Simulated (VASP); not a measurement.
Input of a VASP 6.6.1 run:

File INCAR:

```
SYSTEM = AlPt3
  PREC = Accurate
  ENCUT = 600
  EDIFF = 1E-6
  ISMEAR = 0
  SIGMA = 0.1
  LREAL = .False.
  LASPH = .True.
  NELM = 100
  ALGO = Fast
  ISIF = 3
  LWAVE = .False.
  LCHARG = .False.
  GGA = CA
  IBRION = 2
  NSW = 70
  EDIFFG = -0.005
```

Contents of KPOINTS:

```
Automatic mesh
0
Gamma
  12 12 12
  0 0 0
```

The input POSCAR:

```
AlPt3
1.0
    3.9193309364      0.0000000000      0.0000000000
    0.0000000000      3.9193309364      0.0000000000
    0.0000000000      0.0000000000      3.9193309364
Al Pt
1 3
Direct
    0.0000000000      0.0000000000      0.0000000000
    0.0000000000      0.5000000000      0.5000000000
    0.5000000000      0.5000000000      0.0000000000
    0.5000000000      0.0000000000      0.5000000000
```

Potentials or basis: VASP PAW LDA potentials, release 64 (Al, Pt).

Command:

```console
$ cat potpaw_LDA.64/Al/POTCAR potpaw_LDA.64/Pt/POTCAR > POTCAR
$ mpirun -np 1 vasp_std > vasp.out
```

Problem. What does it give for the band gap on the k mesh?

Solution. None (metal or under the smearing width).

Problem. Estimate the relaxed volume.

Solution. 14.30 Å³/atom.

Problem. What does it give for the space group after relaxing (to 0.05 Å)?

Solution. Pm-3m (No. 221).

Problem. Predict the relaxed cell.

Solution. a = 3.853 Å, b = 3.853 Å, c = 3.853 Å, α = 90.00°, β = 90.00°, γ = 90.00°.

The path:
```csv
step,energy change (eV),largest force (eV/Å),pressure (GPa),volume (Å³)
1,0.0000,0.0000,-11.95,60.21
2,0.6066,0.0000,41.67,50.94
3,-0.1177,0.0000,-0.54,57.33
4,-0.1179,0.0000,-0.10,57.23
5,-0.1179,0.0000,0.18,57.17
6,-0.1179,0.0000,-0.34,57.29
7,-0.1179,0.0000,0.00,57.21
```

The run has no spin-orbit coupling, so splittings on Pt are missing.

The LDA cell relaxation behind this (4 atoms in its input) took 2.1 min on one MPI rank of Intel Xeon 6975P-C (Granite Rapids). The host was shared, so the time is rough.
